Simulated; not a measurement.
# SbAs (R3m): convergence with smearing width

Aim: find how far smearing width must go before the results for SbAs settle, at PBEsol. This setting moves, with any that are tied to it; all else stays.

Program: an electronic-structure code. These are calculated values, not measurements. Logs are shortened: lines on timing, memory, paths and dates and some standing lists are left out, and cuts for length are marked.

## 1. The crystal as given

It takes space group R3m (No. 160, trigonal). Conventional cell: a = 4.065 Å, b = 4.065 Å, c = 11.150 Å, α = 90.00°, β = 90.00°, γ = 120.00°. Around Sb (site symmetry 3m) lie 3 As at 2.73 Å. Around As (site symmetry 3m) lie 3 Sb at 2.73 Å.

The cell is a database's computed one.

## 2. With smearing width 0.3 eV

Contents of input.yaml:

```yaml
crystal:
  lattice:
    - [2.0327141219, 1.1735880455, 3.7165943]
    - [-2.0327141219, 1.1735880455, 3.7165943]
    - [0.0, -2.3471760909, 3.7165943]
  atoms:
    - { symbol: Sb, position: [0.77090159, 0.77090159, 0.77090159] }
    - { symbol: As, position: [0.22910041, 0.22910041, 0.22910041] }
kpoints:
  mp_grid: { grid: [8, 8, 8] }
scf:
  occupations: { method: fermi_dirac, width: 0.3 }
hamiltonian:
  xc: pbesol
  pseudopotentials: { kind: all_electron, lapw: { basis_error: 0.001 } }
output:
  forces: true
  stress: true
  eigenvalues: true
```

Potentials or basis: all-electron LAPW, scalar-relativistic.

Started as:

```sh
dft run input.yaml --threads 1 --pin off --max-ram 3072MiB --backend cpu --events-out ev --progress --plain --runs-dir out
```

Output:

```text
Warning: RAYON_NUM_THREADS=1 ignored (pool sized by the plan → 1); use --threads N
LAPW: plane waves up to 8.118 Å⁻¹, error target 1.0e-3 eV per atom; small_component_spin mean_spin; As in spheres of 1.323 Å, 23 of its electrons in bands, Dirac shells []; Sb in spheres of 1.406 Å, 23 of its electrons in bands, Dirac shells [] (how accurate: hamiltonian.pseudopotentials.lapw.basis_error, Limitations)
band count auto-derived: 30 (N_el = 46.0; filled up to band 23; 28 by the electrons, moments and atoms)
Engine: dft, x86_64-unknown-linux-gnu
Pseudopotentials: kind: all_electron
Pseudopotential: Sb, LAPW, valence charge 23, lapw/all_electron/scalar/gaussian/Sb, Koelling and Harmon's equation, gaussian nucleus
Pseudopotential: As, LAPW, valence charge 23, lapw/all_electron/scalar/gaussian/As, Koelling and Harmon's equation, gaussian nucleus
Functional definition: PBEsol
  exchange = pbesol_x
  correlation = pbesol_c
Crystal: 2 atoms, lattice volume = 53.197 Å³
Basis set: ecut = 251.07633484889155 eV, 483 PW (Γ), exchange–correlation at level 2
Bands: 30, of which v1, the nominal top of the filled ones, is band 23 counted from 1 (22 counted from 0)
Symmetry: 6 space group operations
Space group: R3m (ITA 160), of the structure as read, at distance tolerance 3.8e-5 Å
k-points: 65 of 512 (time reversal used)
Non-local potential: Sb, projectors of the file, none
Non-local potential: As, projectors of the file, none
Initial density: superposition of atomic densities (chi_scale 0.1, normalization cell, long waves kept (reshape's long-wave potential 0.00 eV rms))
Initial wavefunctions: plane waves of lowest kinetic energy (no species holds an atomic orbital)
Functional: x = pbesol(κ = 0.804, μ = 0.12345679012345678), c = pbesol(β = 0.046)
iter 1 solved again at ethr=5.58e-4 eV; its pass at ethr=1.00e-1 eV (dr2=2.57e-1 eV) is discarded
SCF iter   1: F=—  HF=-237772.774333 eV  |F-HF|=—  |Δ(HF+E_count)|=         —  Δρ=1.82e-2  dr2=2.57e-1  ethr=5.58e-4  ⟨swp⟩=2.4  Hψ=12338  notcnv=0
preconditioner: auto → Kerker (q_TF=auto, 2.663 Å⁻¹)  [metal: Δε(μ)=0.110 eV  Ē_g=11.761 eV  σ=0.300 eV  W_gap=0.09  n_scr=14 (ndim 8)  ℏωp=16.1 eV  f_vac=0.023  D(μ)=0.47/eV (n_scr^D=0)]
SCF iter   2: F=—  HF=-237772.723713 eV  |F-HF|=—  |Δ(HF+E_count)|=   5.06e-2  Δρ=1.12e-2  dr2=9.28e-2  ethr=5.58e-4  ⟨swp⟩=2.0  Hψ=5631  notcnv=0
SCF iter   3: F=—  HF=-237772.708899 eV  |F-HF|=—  |Δ(HF+E_count)|=   1.48e-2  Δρ=4.53e-3  dr2=1.75e-2  ethr=2.02e-4  ⟨swp⟩=2.0  Hψ=5631  notcnv=0
iter 4 solved again at ethr=2.36e-6 eV; its pass at ethr=3.80e-5 eV (dr2=1.09e-3 eV) is discarded
SCF iter   4: F=—  HF=-237772.707715 eV  |F-HF|=—  |Δ(HF+E_count)|=         —  Δρ=1.09e-3  dr2=1.09e-3  ethr=2.36e-6  ⟨swp⟩=2.0  Hψ=9594  notcnv=0
the basis was enlarged: its passes take 107.5 KiB over the memory plan, 1 of 1 planned eigensolver slots
SCF iter   5: F=—  HF=-237772.706826 eV  |F-HF|=—  |Δ(HF+E_count)|=   8.89e-4  Δρ=5.13e-4  dr2=2.07e-4  ethr=2.36e-6  ⟨swp⟩=2.0  Hψ=5634  notcnv=0
SCF iter   6: F=—  HF=-237772.706892 eV  |F-HF|=—  |Δ(HF+E_count)|=   6.58e-5  Δρ=2.21e-4  dr2=4.15e-5  ethr=4.50e-7  ⟨swp⟩=2.3  Hψ=5651  notcnv=0
SCF iter   7: F=—  HF=-237772.706896 eV  |F-HF|=—  |Δ(HF+E_count)|=   3.66e-6  Δρ=8.39e-5  dr2=6.18e-6  ethr=9.03e-8  ⟨swp⟩=2.7  Hψ=5695  notcnv=0
SCF iter   8: F=—  HF=-237772.706896 eV  |F-HF|=—  |Δ(HF+E_count)|=   7.65e-8  Δρ=3.73e-5  dr2=1.54e-6  ethr=1.34e-8  ⟨swp⟩=3.0  Hψ=5777  notcnv=0
SCF iter   9: F=—  HF=-237772.706895 eV  |F-HF|=—  |Δ(HF+E_count)|=   6.62e-7  Δρ=1.93e-5  dr2=2.88e-7  ethr=3.34e-9  ⟨swp⟩=2.1  Hψ=5641  notcnv=0
SCF iter  10: F=-237772.706895 eV  HF=-237772.706895 eV  |F-HF|=1.12e-8  |Δ(HF+E_count)|=   2.40e-8  Δρ=8.14e-6  dr2=4.99e-8  ethr=6.26e-10  ⟨swp⟩=2.0  Hψ=5634  notcnv=0
SCF 1 converged in 10 iterations: F = -237772.706895 eV  dr2 = 4.99e-8
SCF converged after 10 iterations
Free energy (F): -237772.706895 eV
Harris-Foulkes:  -237772.706895 eV  (|F-HF|=1.12e-8)
Internal energy: -237772.536709 eV  (E = F + TS)
E sigma→0 (E₀):  -237772.621802 eV
Entropy (-TS):   -0.170186 eV (-85.093 meV/atom)
Fermi energy:    11.465978 eV
--- Per-component energies (eV) ---
  E_band       = -2197.076383
  E_kinetic    = 248621.052015
  E_xc         = -6803.643724
  E_electrostatic = -479589.944999  (all electrons and nuclei)
  E_smearing   = -0.170186  (= −TS)
  E_closure    = 0.000000  (closes the sum)
  E_atoms      = -237762.989091  (free atoms, spherical and without spin; not in F)
  Σ components = -237772.706895   (vs F -237772.706895, Δ=0.00e0)
  Basis errors (estimates in eV, not in F): energy 4.2e-4 per atom: plane waves 3.8e-4 (2.1e-4 summed), levels above the bands 1.1e-14, relativity 2.6e-8, radial functions 4.7e-5, core shells 1.3e-8; eigenvalues (radial functions only) 1.3e-6; not estimated: angular momenta, meshes, grids; target (lapw.basis_error) 1.0e-3; muffin-tin radii As 1.323 Å, Sb 1.406 Å
--- Forces (eV/Å), atoms counted from 1 ---
  atom   1  Sb     0.00000000    -0.00000000    -0.19060962
  atom   2  As    -0.00000000     0.00000000     0.19059839
  max |Σ_I F_I| component: 1.12e-5 eV/Å
--- Stress (GPa, compression-positive) ---
       -1.565567       0.000000      -0.000000
        0.000000      -1.565567      -0.000000
       -0.000000      -0.000000      -1.803215
  P = ⅓ Tr σ = -1.6448 GPa (-16.448 kbar)
--- Band table (eV; the first three rows and the last of 65) ---
  k-point 0: bands = ["-173.6382", "-132.8610", "-117.2020", "-117.2020", "-117.1921", "-85.8938", "-85.8938", "-85.8728", "-24.4475", "-24.4475", "-24.4376", "-24.4376", "-24.4327", "-17.8105", "-17.8105", "-17.7859", "-17.7859", "-17.7806", "-2.0779", "5.9687", "9.2632", "9.7208", "9.7208", "13.3833", "14.3602", "14.3602", "17.5773", "17.5773", "17.7478", "19.0237"]
  k-point 1: bands = ["-173.6382", "-132.8610", "-117.2020", "-117.2020", "-117.1921", "-85.8938", "-85.8938", "-85.8728", "-24.4474", "-24.4473", "-24.4376", "-24.4376", "-24.4326", "-17.8108", "-17.8092", "-17.7864", "-17.7863", "-17.7797", "-1.8986", "5.3746", "9.3029", "9.6268", "9.7694", "13.4582", "13.9244", "14.0885", "16.7384", "17.2813", "17.5962", "20.2526"]
  k-point 2: bands = ["-173.6382", "-132.8610", "-117.2020", "-117.2020", "-117.1921", "-85.8938", "-85.8938", "-85.8728", "-24.4473", "-24.4469", "-24.4376", "-24.4375", "-24.4324", "-17.8119", "-17.8063", "-17.7874", "-17.7870", "-17.7776", "-1.3721", "4.0361", "9.1760", "9.4314", "10.1661", "12.7238", "13.2125", "13.4188", "16.9240", "17.5852", "18.4803", "22.3949"]
  k-point 64: bands = ["-173.6382", "-132.8610", "-117.2020", "-117.2020", "-117.1921", "-85.8938", "-85.8938", "-85.8728", "-24.4474", "-24.4474", "-24.4372", "-24.4372", "-24.4325", "-17.8118", "-17.8118", "-17.7840", "-17.7840", "-17.7790", "-0.8613", "2.3157", "10.0437", "10.0437", "10.8679", "12.2037", "12.2037", "13.0061", "18.6330", "21.0769", "21.0769", "21.7535"]
```

It took 88 s on 1 thread of Intel Xeon at 2.50GHz (Skylake/Cascade Lake), shared host; peak memory 0.39 GiB.

Results:

* Free energy: -237772.7069 eV
* Pressure: -1.6 GPa
* Largest force: 0.191 eV/Å
* Band gap on the k mesh: none (metal or under the smearing width)

## 3. With smearing width 0.2 eV

input.yaml: that of step 2 with these lines changed.

```diff
@@ -11,3 +11,3 @@
 scf:
-  occupations: { method: fermi_dirac, width: 0.3 }
+  occupations: { method: fermi_dirac, width: 0.2 }
 hamiltonian:
```

Potentials or basis: all-electron LAPW, scalar-relativistic.

Started as:

```sh
dft run input.yaml --threads 1 --pin off --max-ram 3072MiB --backend cpu --events-out ev --progress --plain --runs-dir out
```

It took 81 s on 1 thread of Intel Xeon at 2.50GHz (Skylake/Cascade Lake), shared host; peak memory 0.39 GiB.

Results:

* Free energy: -237772.6658 eV
* Pressure: -1.7 GPa
* Largest force: 0.141 eV/Å
* Band gap on the k mesh: none (metal or under the smearing width)

## 4. With smearing width 0.15 eV

input.yaml: that of step 3 with these lines changed.

```diff
@@ -11,3 +11,3 @@
 scf:
-  occupations: { method: fermi_dirac, width: 0.2 }
+  occupations: { method: fermi_dirac, width: 0.15 }
 hamiltonian:
```

Started as:

```sh
dft run input.yaml --threads 1 --pin off --max-ram 3072MiB --backend cpu --events-out ev --progress --plain --runs-dir out
```

It took 76 s on 1 thread of Intel Xeon at 2.50GHz (Skylake/Cascade Lake), shared host; peak memory 0.39 GiB.

What came out:

* Free energy: -237772.6552 eV
* Pressure: -1.8 GPa
* Largest force: 0.123 eV/Å
* Band gap on the k mesh: none (metal or under the smearing width)

## 5. With smearing width 0.1 eV

input.yaml: that of step 4 with these lines changed.

```diff
@@ -11,3 +11,3 @@
 scf:
-  occupations: { method: fermi_dirac, width: 0.15 }
+  occupations: { method: fermi_dirac, width: 0.1 }
 hamiltonian:
```

Started as:

```sh
dft run input.yaml --threads 1 --pin off --max-ram 3072MiB --backend cpu --events-out ev --progress --plain --runs-dir out
```

Run time: 80 s. Hardware: 1 thread of Intel Xeon at 2.50GHz (Skylake/Cascade Lake), shared host; peak memory 0.39 GiB.

What came out:

```yaml
Free_energy: -237772.6493 eV
Pressure: -1.7 GPa
Largest_force: 0.109 eV/Å
Band_gap_on_the_k_mesh: none (metal or under the smearing width)
```

## 6. With smearing width 0.05 eV

input.yaml: that of step 5 with these lines changed.

```diff
@@ -11,3 +11,3 @@
 scf:
-  occupations: { method: fermi_dirac, width: 0.1 }
+  occupations: { method: fermi_dirac, width: 0.05 }
 hamiltonian:
```

Potentials or basis: all-electron LAPW, scalar-relativistic.

Started as:

```sh
dft run input.yaml --threads 1 --pin off --max-ram 3072MiB --backend cpu --events-out ev --progress --plain --runs-dir out
```

Wall time 67 s (1 thread of Intel Xeon at 2.50GHz (Skylake/Cascade Lake), shared host); peak memory 0.38 GiB.

What came out:

```yaml
Free_energy: -237772.6464 eV
Pressure: -1.7 GPa
Largest_force: 0.099 eV/Å
Band_gap_on_the_k_mesh: none (metal or under the smearing width)
```

## 7. With smearing width 0.025 eV

input.yaml: that of step 6 with these lines changed.

```diff
@@ -11,3 +11,3 @@
 scf:
-  occupations: { method: fermi_dirac, width: 0.05 }
+  occupations: { method: fermi_dirac, width: 0.025 }
 hamiltonian:
```

Started as:

```sh
dft run input.yaml --threads 1 --pin off --max-ram 3072MiB --backend cpu --events-out ev --progress --plain --runs-dir out
```

Wall time 62 s (1 thread of Intel Xeon at 2.50GHz (Skylake/Cascade Lake), shared host); peak memory 0.38 GiB.

The run converged. Its results:

```
Free energy            : -237772.6457 eV
Pressure               : -1.7 GPa
Largest force          : 0.099 eV/Å
Band gap on the k mesh : none (metal or under the smearing width)
```

## 8. With smearing width 0.01 eV

input.yaml: that of step 7 with these lines changed.

```diff
@@ -11,3 +11,3 @@
 scf:
-  occupations: { method: fermi_dirac, width: 0.025 }
+  occupations: { method: fermi_dirac, width: 0.01 }
 hamiltonian:
```

Started as:

```sh
dft run input.yaml --threads 1 --pin off --max-ram 3072MiB --backend cpu --events-out ev --progress --plain --runs-dir out
```

Wall time 61 s (1 thread of Intel Xeon at 2.50GHz (Skylake/Cascade Lake), shared host); peak memory 0.38 GiB.

The run converged. Its results:

- Free energy: -237772.6455 eV
- Pressure: -1.7 GPa
- Largest force: 0.100 eV/Å
- Band gap on the k mesh: none (metal or under the smearing width)

## 9. Result

| smearing width | energy less the tightest run, at zero smearing (meV/atom) | pressure (GPa) | largest force (eV/Å) | SCF cycles | CPU time (s) | peak memory (GiB) |
| --- | --- | --- | --- | --- | --- | --- |
| 0.3 eV | 11.79 | -1.64 | 0.191 | 10 | 73 | 0.39 |
| 0.2 eV | 3.27 | -1.75 | 0.141 | 10 | 72 | 0.39 |
| 0.15 eV | 1.07 | -1.76 | 0.123 | 10 | 69 | 0.39 |
| 0.1 eV | 0.16 | -1.74 | 0.109 | 10 | 69 | 0.39 |
| 0.05 eV | -0.06 | -1.71 | 0.099 | 7 | 55 | 0.38 |
| 0.025 eV | -0.05 | -1.71 | 0.099 | 7 | 56 | 0.38 |
| 0.01 eV | 0.00 | -1.71 | 0.100 | 7 | 57 | 0.38 |

Against the tightest run, the energy stays within 1 meV/atom from 0.1 eV on; the pressure stays within 0.1 GPa from 0.3 eV on; the largest force stays within 0.005 eV/Å from 0.05 eV on. Narrower smearing needs a denser k mesh, so at a fixed mesh the narrowest width isn't the most accurate. The tightest run that finished is the yardstick and may itself not be fully converged.
